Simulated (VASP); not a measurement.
**TaP: relaxation of cell and atoms with LDA**

The system is TaP.

```xyz
4
Lattice="-1.6625 1.6625 5.7007 1.6625 -1.6625 5.7007 1.6625 1.6625 -5.7007" Properties=species:S:1:pos:R:3 pbc="T T T"
Ta    0.0000    1.6625    2.8456
Ta    0.0000    0.0000   11.3967
P     1.6625    0.0000    1.8974
P     0.0000    0.0000    4.7477
```

The cell is a database's computed one.

```yaml
Program: VASP 6.6.1
Task: relaxation of cell and atoms
Functional: LDA
Potentials_or_basis: VASP PAW LDA potentials, release 64 (Ta_pv, P)
Cutoff: 600 eV
k_mesh: 16 × 16 × 16
Occupations: methfessel-paxton, width 0.1 eV
Spin: no spin polarisation
Further_INCAR_settings: ALGO = Normal; EDIFF = 1e-06; IBRION = 2; EDIFFG = -0.01; NSW = 90; ISIF = 3
```

```yaml
Relaxed_volume: 15.22 Å³/atom
Relaxed_cell: a = 6.074 Å, b = 6.074 Å, c = 6.074 Å, α = 148.53°, β = 148.53°, γ = 45.11°
Space_group_after_relaxing_to_0.05_Å: I4_1md (No. 109)
Energy_gained_by_relaxing: 12.6 meV/atom
Ionic_steps: 11
Pressure_after_relaxing: 0.0 GPa
Band_gap_on_the_k_mesh: none (metal or under the smearing width)
```

The path:
```
step  energy change (eV)  largest force (eV/Å)  pressure (GPa)  volume (Å³)
   1              0.0000                0.0120           -7.25        63.02
   2              0.1827                0.0532           18.94        56.74
   3             -0.0490                0.0234           -0.17        60.97
   4             -0.0491                0.0236           -0.06        60.93
   5             -0.0491                0.0239            0.10        60.89
   6             -0.0501                0.0349            0.13        60.85
   7             -0.0501                0.0379            0.14        60.85
   8             -0.0502                0.0108           -0.24        60.95
   9             -0.0503                0.0092           -0.12        60.90
  10             -0.0502                0.0139            0.12        60.85
  11             -0.0503                0.0001            0.01        60.88
```

Final structure:
```
Ta P
1.0
    -1.64725    1.64725    5.60925
     1.64725   -1.64725    5.60925
     1.64725    1.64725   -5.60925
Ta P
2 2
Cartesian
  0.0000 1.6472 2.7971
  0.0000 0.0000 11.2110
  1.6472 0.0000 1.8698
  0.0000 0.0000 4.6744
```

Levels at points of the mesh, in eV from the Fermi level:
| k point | band 14 | band 15 | band 16 | band 17 | band 18 | band 19 |
| --- | --- | --- | --- | --- | --- | --- |
| (0.00, 0.00, 0.00) | -2.00 | -1.58 | -1.58 | 1.05 | 2.07 | 2.74 |
| (0.50, 0.00, 0.00) | -2.30 | -1.77 | -0.18 | 0.12 | 1.58 | 2.71 |
| (0.50, 0.50, 0.00) | -3.20 | -0.93 | -0.93 | 3.61 | 3.61 | 3.80 |
| (0.50, 0.50, 0.50) | -3.03 | -0.78 | -0.78 | 1.52 | 1.52 | 2.94 |

Wall time 42 min on 2 MPI ranks on Intel(R) Xeon(R) Platinum 8488C (Sapphire Rapids), with other jobs on the host, peak memory 0.66 GiB a rank.

The run has no spin-orbit coupling, so splittings on Ta are missing.
